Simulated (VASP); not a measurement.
# Settings for CsBr: self-consistent run

CsBr, P4mm (no. 99), 2 atoms in the cell. RPBE; PAW potentials Cs_sv, Br (PBE set). VASP 6.6.1. The cell is changed on purpose: last atom moved by 0.04 Å along z, cell strained by -1.0% along z.

Wanted: energy within 10 meV/atom.

What the run is for: energy.

Caution: the series after EDIFF ran at its loose choice, so their scatter is partly unfinished convergence.

POSCAR:
```
CsBr
1.0
    4.3256222200      0.0000000000      0.0000000000
    0.0000000000      4.3256222200      0.0000000000
    0.0000000000      0.0000000000      4.2823659978
Cs Br
1 1
Direct
    0.0000000000      0.0000000000      0.0000000000
    0.5000000000      0.5000000000      0.5092472200
```

The series start from Plane-wave cutoff (eV): 290; k-point mesh: 5 × 5 × 5; Precision mode (PREC): Accurate; Electronic threshold (eV): 1e-6; Bands in all (NBANDS): 18; Aspherical gradient terms in the spheres (LASPH): yes; Electronic algorithm: ALGO=Normal; Placing of the Fermi level (EFERMI): EFERMI=MIDGAP; Density mixing: defaults. Each series keeps the choices made before it, and each single choice may use up half of a tolerance.

## Plane-wave cutoff (eV)

| Plane-wave cutoff (eV) | Energy less reference (meV/atom) | SCF iterations | Time (s) |
|---|---|---|---|
| 180 | 3 | 13 | 5.3 |
| 220 | 1 | 13 | 5.9 |
| 250 | 0 | 13 | 5.2 |
| 290 | -1 | 13 | 5.5 |
| 330 | 0 | 13 | 10 |
| 380 | 0 | 13 | 12 |
| 460 | 0 | 13 | 15 |
| 580 (reference) | 0 | 13 | 14 |

Chosen: 180, the loosest value from which every tighter one stays within half of the tolerance.

## k-point mesh

| k-point mesh | Energy less reference (meV/atom) | SCF iterations | Time (s) |
|---|---|---|---|
| 2 × 2 × 2 | 73 | 13 | 3.0 |
| 3 × 3 × 3 | 4 | 13 | 2.5 |
| 4 × 4 × 4 | 0 | 13 | 4.0 |
| 5 × 5 × 5 | -1 | 13 | 5.3 |
| 7 × 7 × 7 | 0 | 13 | 6.1 |
| 8 × 8 × 8 | 0 | 13 | 8.7 |
| 10 × 10 × 10 (reference) | 0 | 13 | 14 |

Chosen: 3 × 3 × 3.

## Precision mode (PREC)

| Precision mode (PREC) | Energy less reference (meV/atom) | SCF iterations | Time (s) |
|---|---|---|---|
| SingleN | -5 | 13 | 2.7 |
| Normal | -6 | 13 | 2.1 |
| Single | 0 | 13 | 3.5 |
| Accurate (reference) | 0 | 13 | 2.5 |

Chosen: Single.

The chosen value ran slower here than the next tighter one.

## Electronic threshold (eV)

| Electronic threshold (eV) | Energy less reference (meV/atom) | SCF iterations | Time (s) |
|---|---|---|---|
| 0.001 | 0 | 9 | 2.1 |
| 0.0001 | 0 | 11 | 3.0 |
| 1e-5 | 0 | 11 | 2.7 |
| 1e-6 | 0 | 13 | 3.5 |
| 1e-7 | 0 | 15 | 2.6 |
| 1e-8 (reference) | 0 | 16 | 2.6 |

Chosen: 0.001.

## Bands in all (NBANDS)

| Bands in all (NBANDS) | Energy less reference (meV/atom) | SCF iterations | Time (s) |
|---|---|---|---|
| 9 | 0 | 10 | 2.1 |
| 10 | 0 | 10 | 2.0 |
| 12 | 0 | 10 | 2.1 |
| 14 | 0 | 9 | 1.9 |
| 18 | 0 | 9 | 2.1 |
| 28 (reference) | 0 | 9 | 2.2 |

Chosen: 9.

## Aspherical gradient terms in the spheres (LASPH)

| Aspherical gradient terms in the spheres (LASPH) | Energy less reference (meV/atom) | SCF iterations | Time (s) |
|---|---|---|---|
| yes | 0 | 10 | 2.1 |
| no | 0 | 10 | 1.1 |

Chosen: yes; no would be accurate enough too and is faster here.

## Electronic algorithm

| Electronic algorithm | Energy less reference (meV/atom) | SCF iterations | Time (s) |
|---|---|---|---|
| ALGO=Normal | 0 | 10 | 2.1 |
| ALGO=Fast | 0 | 10 | 2.4 |
| ALGO=VeryFast | 0 | 17 | 2.1 |
| ALGO=All ISEARCH=1 | 0 | 11 | 3.5 |
| ALGO=All ISEARCH=0 | 0 | 11 | 2.6 |
| ALGO=Damped TIME=0.4 | 0 | 13 | 2.0 |
| ALGO=Damped TIME=0.1 | 1 | 16 | 3.5 |

Chosen: ALGO=Normal; no other choice that stays within half of the tolerance saves 30 % of the time.

## Placing of the Fermi level (EFERMI)

| Placing of the Fermi level (EFERMI) | Energy less reference (meV/atom) | SCF iterations | Time (s) |
|---|---|---|---|
| EFERMI=MIDGAP | 0 | 10 | 2.1 |
| EFERMI=LEGACY | 0 | 10 | 1.9 |

Chosen: EFERMI=MIDGAP.

## Density mixing

| Density mixing | Energy less reference (meV/atom) | SCF iterations | Time (s) |
|---|---|---|---|
| defaults | 0 | 10 | 2.1 |
| BMIX=0.5 | 0 | 10 | 1.9 |
| INIMIX=0 | 0 | 10 | 2.1 |
| AMIX=0.8 | 0 | 9 | 2.1 |
| AMIX=0.1 | 0 | 11 | 2.6 |
| BMIX=2.0 | 1 | 9 | 2.4 |
| AMIX=0.2 | 1 | 9 | 2.1 |

Chosen: defaults.

## All choices together

| Input | Energy less reference (meV/atom) | Time (s) |
|---|---|---|
| the program's defaults (naive) | 7 | 1.2 |
| chosen settings | 8 | 2.1 |
| reference settings throughout | 0 | 159 |

The tolerance is met.

## The input

INCAR:
```
SYSTEM = CsBr
GGA = RP
ISMEAR = 0
SIGMA = 0.03
LWAVE = .False.
LCHARG = .False.
ISIF = 2
PREC = Single
LASPH = .True.
LREAL = .False.
ALGO = Normal
EDIFF = 0.001
NELM = 120
GGA_COMPAT = .False.
ENCUT = 180
EFERMI = MIDGAP
NBANDS = 9
```

KPOINTS:
```
Automatic mesh
0
Gamma
  3 3 3
  0 0 0
```

Commands:
```
cat potpaw_PBE.64/Cs_sv/POTCAR potpaw_PBE.64/Br/POTCAR > POTCAR
mpirun -np 1 vasp_std > vasp.out
```

The naive input happens to agree within the tolerance here, in 1.2 s.

The chosen input took VASP 6.6.1 2.1 s on 1 core (Intel Xeon 6975P-C (Granite Rapids)), a shared host.

## An input that fails: tetrahedra on too few k points

VASP's message: IBZKPT: tetrahedron method fails for NKPT<4. NKPT = 1.

k mesh: 5 × 5 × 5 becomes 1 × 1 × 1.

Changes against the starting input:
```
- ISMEAR = 0
- NELM = 120
+ ISMEAR = -5
+ NELM = 87
```
